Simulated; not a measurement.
## Piezoelectric tensor of MgSe

Theory: DFT PBE, scalar-relativistic, plane waves, PAW. Cutoff 420 eV, 6×6×4 k-points (Γ-centred), fixed occupations. No spin polarisation.

The cell, relaxed at this level:
```xyz
4
Lattice="4.2573 0.0000 0.0000 -2.1287 3.6870 0.0000 0.0000 0.0000 6.8639" Properties=species:S:1:pos:R:3 pbc="T T T"
Mg    2.1287    1.2290    3.4184
Mg    0.0000    2.4580    6.8503
Se    2.1287    1.2290    6.0195
Se    0.0000    2.4580    2.5875
```

It was relaxed at this level from a Materials Project cell.

Question: Give the relaxed-ion proper piezoelectric stress tensor e_iJ (C/m², Voigt columns xx yy zz yz xz xy).

Answer:
```
x    0.000  0.000  0.000  0.000 -0.124  0.000
y    0.000  0.000  0.000 -0.124  0.000  0.000
z   -0.167 -0.167  0.399  0.000  0.000  0.000
```
Signs follow the orientation of the cell as given.

Question: With the elastic constants (GPa, Voigt order)
```
67.9 37.0 31.5  0.0  0.0  0.0
37.0 67.9 31.5  0.0  0.0  0.0
31.5 31.5 68.6  0.0  0.0  0.0
 0.0  0.0  0.0 14.6  0.0  0.0
 0.0  0.0  0.0  0.0 14.6  0.0
 0.0  0.0  0.0  0.0  0.0 15.4
```
find the strain coefficients d = e·C⁻¹ (pC/N).

Answer:
```
x    0.0  0.0  0.0  0.0 -8.5  0.0
y    0.0  0.0  0.0 -8.5  0.0  0.0
z   -4.6 -4.6 10.0  0.0  0.0  0.0
```

Cost: the PBE elastic-constant run behind this (4 atoms in its input) needed 3.6 min on one thread of AMD EPYC 9B14 (Zen 4), with a peak memory of 0.53 GiB. The command was `dft run input.yaml --threads 1 --pin off --max-ram 2560MiB --backend cpu --events-out ev --progress --plain --runs-dir out`. The host was shared, so the time is rough. The program was a development build.
